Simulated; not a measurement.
The following input was run with an electronic-structure code.

```yaml
crystal:
  lattice:
    - [2.184843951, 1.2614202433, 7.6259395857]
    - [-2.184843951, 1.2614202433, 7.6259395857]
    - [0.0, -2.5228404865, 7.6259395857]
  atoms:
    - { symbol: Tl, position: [0.5, 0.5, 0.5] }
    - { symbol: Bi, position: [0.0, 0.0, 0.0] }
    - { symbol: Se, position: [0.736939138, 0.736939138, 0.736939138] }
    - { symbol: Se, position: [0.263060862, 0.263060862, 0.263060862] }
basis:
  ecutwfc: 420
kpoints:
  mp_grid: { grid: [12, 12, 12] }
hamiltonian:
  xc: pbe
scf:
  occupations: { method: gaussian, width: 0.05 }
output:
  forces: true
  stress: true
  eigenvalues: true
  populations: true
```

Launched with
```bash
dft run input.yaml --threads 1 --pin off --max-ram 1331MiB --backend cpu --events-out ev --progress --plain --runs-dir out
```

Method: DFT PBE, scalar-relativistic, plane waves, PAW.

Abridged output (iterations and final results):

```
SCF iter   1: F=—  HF=-34780.653686 eV  |F-HF|=—  |Δ(HF+E_count)|=         —  Δρ=7.63e-4  dr2=1.11e-3  ethr=1.77e-3  ⟨swp⟩=7.8  Hψ=28588  notcnv=0
SCF iter   2: F=—  HF=-34780.651722 eV  |F-HF|=—  |Δ(HF+E_count)|=   1.96e-3  Δρ=3.30e-4  dr2=9.45e-5  ethr=1.85e-6  ⟨swp⟩=2.1  Hψ=12121  notcnv=0
SCF iter   3: F=—  HF=-34780.651848 eV  |F-HF|=—  |Δ(HF+E_count)|=   1.26e-4  Δρ=1.74e-4  dr2=3.09e-5  ethr=1.58e-7  ⟨swp⟩=2.2  Hψ=9942  notcnv=0
SCF iter   4: F=—  HF=-34780.651915 eV  |F-HF|=—  |Δ(HF+E_count)|=   6.73e-5  Δρ=4.75e-5  dr2=4.71e-6  ethr=5.14e-8  ⟨swp⟩=2.0  Hψ=9363  notcnv=0
SCF iter   5: F=—  HF=-34780.651922 eV  |F-HF|=—  |Δ(HF+E_count)|=   6.35e-6  Δρ=1.51e-5  dr2=4.80e-7  ethr=7.84e-9  ⟨swp⟩=2.0  Hψ=12200  notcnv=0
SCF iter   6: F=-34780.651922 eV  HF=-34780.651922 eV  |F-HF|=1.36e-7  |Δ(HF+E_count)|=   5.96e-7  Δρ=6.68e-6  dr2=8.45e-8  ethr=1.67e-10  ⟨swp⟩=9.0  Hψ=32236  notcnv=0
SCF 1 converged in 6 iterations: F = -34780.651922 eV  dr2 = 8.45e-8
SCF converged after 6 iterations
Free energy (F): -34780.651922 eV
Harris-Foulkes:  -34780.651922 eV  (|F-HF|=1.36e-7)
Internal energy: -34780.651922 eV  (E = F + TS)
E sigma→0 (E₀):  -34780.651922 eV
Fermi energy:    7.580660 eV
--- Per-component energies (eV) ---
  E_band       = -929.942061
  E_kinetic    = 867.867076
  E_local      = -7876.295490  (includes V_loc(G=0)·N_el)
  E_nonlocal   = -311.821589
  E_hartree    = 3495.393891
  E_xc         = -590.743070
  E_vxc        = -482.465188  (∫ρ·V_xc dr)
  E_paw        = -24647.653835  (= ΣΔE_a)
  E_vpaw       = -118.004281  (= ΣTr[D̂ρ^β])
  E_aug_tail   = -0.001614  (compensation charges beyond the density's cutoff)
  E_ewald      = -5717.397290
  E_smearing   =  0.000000  (= −TS)
--- Forces (eV/Å), atoms counted from 1 ---
  atom   1  Tl     0.00000000     0.00000000     0.00000000
  atom   2  Bi     0.00000000     0.00000000     0.00000000
  atom   3  Se     0.00000000     0.00000000     0.15264906
  atom   4  Se     0.00000000     0.00000000    -0.15264906
--- Stress (GPa, compression-positive) ---
       -0.729298       0.000000       0.000000
        0.000000      -0.729298       0.000000
        0.000000       0.000000      -0.104685
  P = ⅓ Tr σ = -0.5211 GPa (-5.211 kbar)
--- Band table (eV; the first three rows and the last of 189) ---
  k-point 0: bands = ["-39.4468", "-39.4468", "-39.4468", "-39.4468", "-39.4378", "-39.4378", "-39.4377", "-39.4377", "-39.4336", "-39.4336", "-15.4643", "-15.4548", "-15.4548", "-15.4519", "-15.4519", "-6.0531", "-4.6054", "-3.2460", "-3.2460", "-3.2099", "-3.1856", "-3.1856", "-1.5663", "2.1090", "5.6968", "5.6968", "5.8979", "6.3240", "6.3240", "7.4336", "7.7277", "9.2691", "9.2691", "12.4834", "13.0135", "13.0135"]
  k-point 1: bands = ["-39.4468", "-39.4468", "-39.4468", "-39.4468", "-39.4378", "-39.4378", "-39.4377", "-39.4377", "-39.4336", "-39.4336", "-15.4638", "-15.4556", "-15.4543", "-15.4521", "-15.4514", "-6.0010", "-4.5931", "-3.2443", "-3.2415", "-3.2072", "-3.1864", "-3.1819", "-1.6086", "2.0617", "5.5152", "5.5643", "5.9315", "6.0744", "6.3352", "7.1740", "8.1731", "9.4050", "9.6624", "12.1505", "12.5225", "12.8523"]
  k-point 2: bands = ["-39.4468", "-39.4468", "-39.4468", "-39.4468", "-39.4378", "-39.4378", "-39.4377", "-39.4377", "-39.4336", "-39.4335", "-15.4627", "-15.4577", "-15.4540", "-15.4523", "-15.4494", "-5.8478", "-4.5593", "-3.2430", "-3.2293", "-3.1991", "-3.1886", "-3.1718", "-1.7470", "1.9953", "4.7426", "5.2793", "5.7849", "6.3122", "6.3709", "6.7960", "8.8408", "9.7484", "10.0110", "11.5488", "12.1627", "12.5583"]
  k-point 188: bands = ["-39.4468", "-39.4468", "-39.4468", "-39.4468", "-39.4378", "-39.4378", "-39.4377", "-39.4377", "-39.4336", "-39.4336", "-15.4643", "-15.4548", "-15.4548", "-15.4519", "-15.4519", "-6.0059", "-4.7275", "-3.2460", "-3.2460", "-3.2093", "-3.1856", "-3.1856", "-1.3674", "1.8832", "5.7276", "5.7276", "6.0360", "6.2492", "6.2492", "6.9843", "8.6675", "9.5140", "9.5140", "10.9826", "12.3247", "12.3247"]
--- Löwdin populations: 4 sites ---
  site symbol q [e]
     0     Tl     12.8735
     1     Bi     14.2847
     2     Se     16.3715
     3     Se     16.3715
  spilling = 0.001646 (of n_electrons = 60.000000)
```

The calculation finished and met its thresholds.

Spin–orbit coupling is left out, which can shift energies with elements as heavy as these.

The PBE single point behind this (4 atoms in its input) took 37 s on one thread (processor not recorded). The program was a development build.
